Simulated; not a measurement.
Infrared modes and screening in Mg2PbO4 (Pbam)

Perturbation theory with PBEsol in a PAW code on the PBEsol cell, ground state and force constants on a 4×2×6 mesh. Calculated for a static, non-magnetic cell.

Space group Pbam (No. 55), orthorhombic; conventional cell a = 5.236 Å, b = 10.152 Å, c = 3.167 Å, 12.02 Å³ an atom. Mg is surrounded by 6 O at 2.01–2.31 Å; Pb is surrounded by 6 O at 2.17–2.18 Å; O is surrounded by 4 Mg at 2.09–2.31 Å and 1 Pb at 2.17 Å; O is surrounded by 2 Mg at 2.01–2.15 Å and 2 Pb at 2.18 Å.

```yaml
crystal:
  lattice:
    - [5.23647, 0.00000, 0.00000]
    - [0.00000, 10.15188, 0.00000]
    - [0.00000, 0.00000, 3.16680]
  atoms:
    - { symbol: Mg, position: [0.02174, 0.28480, 0.00000] }
    - { symbol: Mg, position: [0.47826, 0.78480, 0.00000] }
    - { symbol: Mg, position: [0.52174, 0.21520, 0.00000] }
    - { symbol: Mg, position: [0.97826, 0.71520, 0.00000] }
    - { symbol: Pb, position: [0.00000, 0.00000, 0.50000] }
    - { symbol: Pb, position: [0.50000, 0.50000, 0.50000] }
    - { symbol: O, position: [0.22609, 0.82059, 0.50000] }
    - { symbol: O, position: [0.21406, 0.09723, 0.00000] }
    - { symbol: O, position: [0.28594, 0.59723, 0.00000] }
    - { symbol: O, position: [0.27391, 0.32059, 0.50000] }
    - { symbol: O, position: [0.72609, 0.67941, 0.50000] }
    - { symbol: O, position: [0.71406, 0.40277, 0.00000] }
    - { symbol: O, position: [0.78594, 0.90277, 0.00000] }
    - { symbol: O, position: [0.77391, 0.17941, 0.50000] }
```

Optical modes without the longitudinal term:

| ω (cm⁻¹) | degeneracy | IR intensity, summed over the level ((D/Å)²/amu) |
| --- | --- | --- |
| 43 | 1 | 0.00 |
| 47 | 1 | 0.00 |
| 84 | 1 | 0.00 |
| 94 | 1 | 0.00 |
| 136 | 1 | 0.00 |
| 140 | 1 | 0.00 |
| 143 | 1 | 0.50 |
| 153 | 1 | 0.12 |
| 196 | 1 | 0.00 |
| 201 | 1 | 7.51 |
| 227 | 1 | 2.19 |
| 233 | 1 | 0.00 |
| 260 | 1 | 28.67 |
| 269 | 1 | 0.00 |
| 292 | 1 | 0.00 |
| 306 | 1 | 0.01 |
| 316 | 1 | 7.08 |
| 319 | 1 | 65.13 |
| 325 | 1 | 0.00 |
| 335 | 1 | 0.00 |
| 336 | 1 | 0.00 |
| 337 | 1 | 21.35 |
| 353 | 1 | 1.31 |
| 370 | 1 | 0.00 |
| 388 | 1 | 0.00 |
| 404 | 1 | 0.00 |
| 412 | 1 | 0.00 |
| 427 | 1 | 10.09 |
| 443 | 1 | 0.00 |
| 459 | 1 | 0.00 |
| 478 | 1 | 41.66 |
| 480 | 1 | 0.00 |
| 492 | 1 | 0.48 |
| 519 | 1 | 23.78 |
| 551 | 1 | 0.49 |
| 554 | 1 | 0.00 |
| 601 | 1 | 0.00 |
| 605 | 1 | 3.21 |
| 617 | 1 | 0.00 |

All optical modes at Γ are real, from 43 to 617 cm⁻¹ without the longitudinal term; this says nothing of other wave vectors. With the long-range field the highest mode reaches 656 cm⁻¹. By the program's warning the force constants, and with them frequencies and ε⁰, aren't converged on this mesh. Of the real levels 17 are infrared active, the strongest at 319 cm⁻¹.

The electronic dielectric tensor ε∞ is 3.90, 5.00 and 4.79 along x, y and z. With the ions relaxed, ε⁰ is 10.6, 13.9 and 13.7 along x, y and z. Born charges, averaged over directions: Mg +2.16, Pb +3.86, O -2.07 to -2.02 e. The program notes that the ground state's band table doesn't vouch for all the bands that the response reads.

For comparison, on the r2SCAN cell the mean ε∞ is 4.07 with r2SCAN (ground state on 4×2×6; least gap 1.77 eV in its run on 6×4×8 and the special points).

Spin-orbit coupling is left out; in compounds of Pb, Bi, Tl or Hg it can lower a gap by up to about 1 eV, split its edges or invert the bands.

Time and hardware: 7 timed runs behind this took 6.3 to 53 s of wall time each (median 16 s), on one NVIDIA H100 GPU, with 2 threads of AMD EPYC 7R13 (Zen 3). For example: r2SCAN single point (14 atoms), 6.3 s; PBEsol relaxation (14 atoms), 9.1 s; PBE band structure (14 atoms), 11 s; r2SCAN relaxation (14 atoms), 16 s; PBE relaxation (14 atoms), 19 s; PBEsol phonon run, 41 s. The times give a sense of scale, and aren't a controlled comparison. The hosts were shared with other jobs. The program was a development build.
